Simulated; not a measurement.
MgZrF$_{6}$: zone-centre modes

These are results of DFT PBE, scalar-relativistic, plane waves, PAW, not measurements. Cutoff 420 eV, Γ-centred 6×6×6 k-points, Gaussian smearing of 0.05 eV. No spin polarisation.

Zero of the scan (relaxed at this level; it needn't be the usual structure):

```
Mg Zr F
1.0
     0.00000    4.03390    4.03390
     4.03390    0.00000    4.03390
     4.03390    4.03390    0.00000
Mg Zr F
1 1 6
Direct
  0.50000 0.50000 0.50000
  0.00000 0.00000 0.00000
  0.74913 0.25087 0.25087
  0.25087 0.74913 0.74913
  0.25087 0.74913 0.25087
  0.74913 0.25087 0.74913
  0.25087 0.25087 0.74913
  0.74913 0.74913 0.25087
```

Harmonic modes by finite displacements of 0.02 Å, without the LO–TO term.

Problem. At this geometry, is the structure stable against these modes?

Solution. Yes: no mode is imaginary beyond 10 cm⁻¹, and only the three translations lie near zero.

Problem. List the wavenumbers in cm⁻¹.

Solution. 0, 0, 0, 32, 32, 32, 138, 138, 138, 203, 203, 203, 250, 250, 250, 345, 345, 345, 468, 468, 502, 502, 502, 630.

Cost: 1 run of about 2.5 core-minutes, on Arm Neoverse N1 (shared hosts).